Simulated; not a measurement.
The system is Mn3AgN.

```
CELL_PARAMETERS angstrom
4.09989 0.00000 0.00000
0.00000 4.01950 0.00000
0.00000 0.00000 4.01950
ATOMIC_POSITIONS crystal
Ag 0.00000 0.00000 0.00000
Mn 0.50000 0.50000 0.00000
Mn 0.50000 0.00000 0.50000
Mn 0.00000 0.50000 0.50000
N 0.50000 0.50000 0.50000
```

The cell isn't the ideal one: strained by +2 %.

A run of the program on this cell left the log below. Logs are shortened: lines on timing, memory, paths and dates and some standing lists are left out, and cuts for length are marked.

```text
Warning: output.stress: scf.convergence.dr2_threshold = 1e-7 eV (the SCF's general default) is looser than the 5e-10 eV advised for a printed stress (1e-10 eV for each atom of the cell: 5). What an SCF threshold leaves in a stress goes as its square root, and in the free energy as the threshold itself, and one threshold admits the most on a small cell: of the crystals measured, under no hybrid functional and no lock of the moments, on runs that ended without the residual-converged pass, on stresses that held no estimate of that error, the worst erred by over 100 MPa in a component at 1e-7 eV an atom and by under 5 at 1e-10. Every solve of this run answers to scf.convergence.dr2_threshold, and the tensor of one is reported: a single SCF on the reported geometry and on this run's grids (its basis.xc_grid and basis.ecutrho_ratio typed), with scf.convergence.dr2_threshold at 5e-10 eV or tighter, prints it and tightens no other solve. Else set scf.convergence.dr2_threshold to 5e-10 eV or tighter. The threshold is an SCF's pass mark: one that does not reach it within its budget of iterations ends unconverged, or closes short of it on a stop that the run arms, and scf.convergence.dr2_threshold's page says what that costs each kind of run
Warning: RAYON_NUM_THREADS=2 ignored (pool sized by the plan → 2); use --threads N
Engine: dft, aarch64-unknown-linux-gnu
Pseudopotentials: kind: paw
Pseudopotential: Ag, paw, valence charge 19, recommended cutoff 420 eV (normal), Ag.paw
Pseudopotential: Mn, paw, valence charge 15, recommended cutoff 420 eV (normal), Mn.paw
Pseudopotential: N, paw, valence charge 5, recommended cutoff 420 eV (normal), N.paw
Functional definition: PBE
  parameter kappa = 0.804
  parameter beta = 0.06672455060314922
  exchange = pbe_x(kappa = kappa, mu = beta*pi^2/3)
[... 71 lines left out ...]
  atom   4  Mn    -0.00000000     0.00000000     0.00000000
  atom   5  N     -0.00000000     0.00000000     0.00000000
  max |Σ_I F_I| component: 1.43e-27 eV/Å
--- Stress (GPa, compression-positive) ---
       -6.954954       0.000000       0.000000
        0.000000      -4.340718      -0.000000
        0.000000      -0.000000      -4.340718
  P = ⅓ Tr σ = -5.2121 GPa (-52.121 kbar)
--- Band table (eV; the first three rows and the last of 36) ---
  k-point 0 ↑: bands = ["-76.9361", "-65.4894", "-65.4514", "-65.4368", "-40.3842", "-40.3842", "-40.3812", "-34.3052", "-34.2788", "-34.2788", "-34.2001", "-34.2001", "-34.1846", "-34.1682", "-34.1491", "-34.1491", "-0.9116", "8.8337", "9.7803", "9.7893", "10.1927", "10.2020", "10.2020", "10.9343", "11.0292", "11.0292", "12.2022", "12.2549", "12.2549", "13.0447", "13.1233", "13.9897", "14.0452", "14.1649", "14.1649", "14.1832", "14.3782", "14.4989", "14.4989", "14.5908", "16.7920", "19.2042", "19.4349", "19.4349", "21.5511", "21.8391", "25.4635", "25.6350", "25.6350"]
  k-point 1 ↑: bands = ["-76.9361", "-65.4887", "-65.4504", "-65.4385", "-40.3844", "-40.3841", "-40.3811", "-34.3002", "-34.2736", "-34.2683", "-34.2018", "-34.1982", "-34.1866", "-34.1712", "-34.1598", "-34.1564", "-0.7683", "8.9234", "9.9101", "9.9147", "10.0156", "10.0559", "10.2804", "10.3643", "11.0329", "11.0558", "12.1636", "12.3810", "12.3810", "12.9353", "13.1442", "13.9346", "13.9389", "13.9585", "14.1027", "14.1501", "14.2386", "14.4990", "14.5593", "14.6299", "17.0574", "18.2047", "19.7050", "19.9539", "21.6935", "23.3138", "24.5741", "24.9301", "25.1332"]
  k-point 2 ↑: bands = ["-76.9361", "-65.4874", "-65.4475", "-65.4426", "-40.3847", "-40.3839", "-40.3810", "-34.2912", "-34.2644", "-34.2410", "-34.2121", "-34.1921", "-34.1902", "-34.1800", "-34.1749", "-34.1738", "-0.5154", "8.3491", "9.7725", "9.8465", "10.1352", "10.2792", "10.4274", "10.7230", "11.2228", "11.2438", "11.9942", "12.2276", "12.3723", "12.4297", "13.3553", "13.4589", "13.6704", "13.7002", "13.8221", "13.9790", "14.1279", "14.4992", "14.6993", "14.7256", "16.9048", "18.0909", "20.5841", "20.8795", "21.9717", "23.1973", "24.0224", "24.2332", "25.3180"]
  k-point 17 ↓: bands = ["-76.7924", "-61.8447", "-61.8427", "-61.7904", "-40.2449", "-40.2448", "-40.2401", "-31.0461", "-30.8705", "-30.8152", "-30.5943", "-30.5757", "-30.5742", "-30.4860", "-30.4706", "-30.4698", "0.2261", "8.7439", "8.7567", "8.8193", "10.6968", "10.8217", "10.8294", "10.9541", "10.9850", "12.2126", "14.3958", "14.7192", "14.7244", "15.9636", "16.0124", "16.2323", "16.2613", "16.2874", "16.4148", "17.2790", "17.2856", "17.9811", "18.1284", "18.1370", "19.2511", "19.2630", "19.4045", "21.2270", "22.7474", "24.0983", "24.2910", "26.0849", "30.2356"]
--- Relaxed structure (1 steps of the walk, 1 accepted, 0 SCFs on fresh bases) ---
  F+E_penalty+E_count = -19671.29963891 eV   max|allowed force component| = 3.769e-28 eV/Å
  atoms:
    - { symbol: Ag, position: [0.0, 0.0, 0.0] }
    - { symbol: Mn, position: [0.5, 0.5000000000000001, 0.0] }
    - { symbol: Mn, position: [0.5, 0.0, 0.5000000000000001] }
    - { symbol: Mn, position: [0.0, 0.5000000000000001, 0.5000000000000001] }
    - { symbol: N, position: [0.5, 0.5000000000000001, 0.5000000000000001] }
```

Problem. Write the input and the command behind it.

Solution. Relaxation of the atoms with PBE, collinear spin, ferromagnetic start. The files as run (others can give the same):

input.yaml
```yaml
crystal:
  lattice:
    - [4.09989, 0.0, 0.0]
    - [0.0, 4.0195, 0.0]
    - [0.0, 0.0, 4.0195]
  atoms:
    - { symbol: Ag, position: [0.0, 0.0, 0.0] }
    - { symbol: Mn, position: [0.5, 0.5, 0.0], spin: 4.0 }
    - { symbol: Mn, position: [0.5, 0.0, 0.5], spin: 4.0 }
    - { symbol: Mn, position: [0.0, 0.5, 0.5], spin: 4.0 }
    - { symbol: "N", position: [0.5, 0.5, 0.5] }
hamiltonian:
  xc: pbe
  pseudopotentials: { kind: paw }
magnetization:
  spin_polarized: true
kpoints:
  mp_grid: { grid: [5, 5, 5] }
scf:
  occupations: { method: fermi_dirac, width: 0.05 }
output:
  forces: true
  stress: true
  eigenvalues: true
relax:
  f_tol: 0.01
  max_steps: 40
```

Potentials or basis: built-in PAW.
The run is started by
```console
$ dft run input.yaml --threads 2 --pin off --max-ram 5632MiB --backend cpu --events-out ev --progress --plain --runs-dir out
```

Caveat: the magnetic or orbital state may not be the lowest; the relaxation stopped at its first step, so nothing moved; only a ferromagnetic start was run, and an antiferromagnetic order may lie lower in energy; the thresholds are loose for stress.

Run time: the PBE relaxation behind this (5 atoms in its input) took 8.2 s (wall time) on 2 threads of Arm Neoverse V1, with a peak memory of 0.42 GiB. The host was shared, and the program was a development build.
